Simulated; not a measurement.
## MnSe under changes of volume

One of the cells (20.443 Å³/atom); the others are scaled copies at fixed shape and fractional positions:

```
CELL_PARAMETERS angstrom
0.00000 2.73429 2.73429
2.73429 0.00000 2.73429
2.73429 2.73429 0.00000
ATOMIC_POSITIONS crystal
Se 0.50000 0.50000 0.50000
Mn 0.00000 0.00000 0.00000
```

The cell is a database's computed one.

```yaml
Program: an electronic-structure code
Functional: LDA
Potentials_or_basis: all-electron LAPW, scalar-relativistic
Cutoff: 232 eV (chosen from the basis error)
Basis_error_allowed: 0.001 eV/atom
k_mesh: 8 × 8 × 8
Occupations: fermi-dirac, width 0.05 eV
Spin: collinear spin, ferromagnetic start
Starting_moments: "[0.0, 4.0] μB"
```

| volume (Å³/atom) | energy over the lowest point (meV/atom) | pressure (GPa) | moment (μB per cell) |
| --- | --- | --- | --- |
| 19.216 | 0.00 | -6.5 | 4.54 |
| 19.625 | 17.43 | -7.4 | 4.59 |
| 20.034 | 37.37 | -8.3 | 4.63 |
| 20.443 | 59.45 | -9.2 | 4.65 |
| 20.851 | 83.77 | -10.0 | 4.67 |
| 21.260 | ? | ? | ? |
| 21.669 | 138.45 | -11.2 | 4.72 |

Problem. What does the run at 21.260 Å³/atom give?

Solution. Energy over the lowest point 110.30 meV/atom; pressure -10.7 GPa; moment 4.69 μB per cell.

Worked out: A Birch-Murnaghan fit of order 3 (a polynomial in V^(-2/3)) to the other rows has no minimum within the range. It gives 110.14 meV/atom at 21.260 Å³/atom, against the run's 110.30, and -dE/dV = -10.7 GPa, against -10.7. A parabola through the other rows of the moment, of slope 0.0466 μB per Å³/atom there, gives 4.70 μB, against the run's 4.69.

Energies are extrapolated to zero smearing.

Caveats: a cell with one magnetic atom can't hold antiferromagnetic order, which such compounds often take.

Run times: 7 timed runs behind this (LDA single point; inputs of 2 atoms) took 8.7 to 11 s of wall time each (median 10 s), on 2 threads of Intel Xeon Platinum 8259CL (Skylake/Cascade Lake). Launch command: `dft run input.yaml --threads 2 --pin off --max-ram 6144MiB --backend cpu --events-out ev --progress --plain --runs-dir out`. The hosts were shared with other jobs. The program was a development build.
